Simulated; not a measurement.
GeP, one cell by several methods

```yaml
crystal:
  lattice:
    - [-1.77200, 1.77200, 2.79050]
    - [1.77200, -1.77200, 2.79050]
    - [1.77200, 1.77200, -2.79050]
  atoms:
    - { symbol: Ge, position: [0.00000, 0.00000, 0.00000] }
    - { symbol: P, position: [0.42700, 0.42700, 0.00000] }
```

Atoms are numbered in the order listed.

The cell is COD entry 1528443, as deposited and not checked against the literature; nothing was relaxed.

Levels of theory: DFT, PBE, PAW with the program's default frozen-core files, scalar-relativistic; DFT, PBE, all-electron LAPW, scalar-relativistic.

For PAW: a Γ-centred 13×13×13 k mesh, Fermi–Dirac smearing of 0.05 eV, cutoff 420 eV, no spin polarisation. LAPW targets a basis error of 0.25 meV/atom. The runs share mesh, smearing and spin set-up. Plane-wave (PAW) pressures include the program's estimate of the Pulay term.

Stress and pressure are positive in compression.

Levels count from the Fermi level.

PAW results:

```
                      quantity     PAW
                pressure (GPa)    3.07
               stress xx (GPa)    2.20
               stress zz (GPa)    4.82
        force on Ge1, z (eV/Å)   0.013
         force on P2, z (eV/Å)  -0.013
highest filled level at X (eV)  -3.178
  lowest empty level at X (eV)   1.637
highest filled level at P (eV)  -0.466
  lowest empty level at P (eV)   2.971
highest filled level at Γ (eV)  -0.815
  lowest empty level at Γ (eV)   4.072
```

**Question.** What does all-electron LAPW give for the same quantities?

**Answer.** 
```csv
quantity,LAPW
pressure (GPa),3.09
stress xx (GPa),2.22
stress zz (GPa),4.82
"force on Ge1, z (eV/Å)",0.016
"force on P2, z (eV/Å)",-0.016
highest filled level at X (eV),-3.178
lowest empty level at X (eV),1.638
highest filled level at P (eV),-0.467
lowest empty level at P (eV),2.973
highest filled level at Γ (eV),-0.814
lowest empty level at Γ (eV),4.074
```

Of two timed runs behind this (inputs of 2 atoms), the shorter took 26 s of wall time and the longer 73 s, on one thread (processor not recorded). The program was a development build.
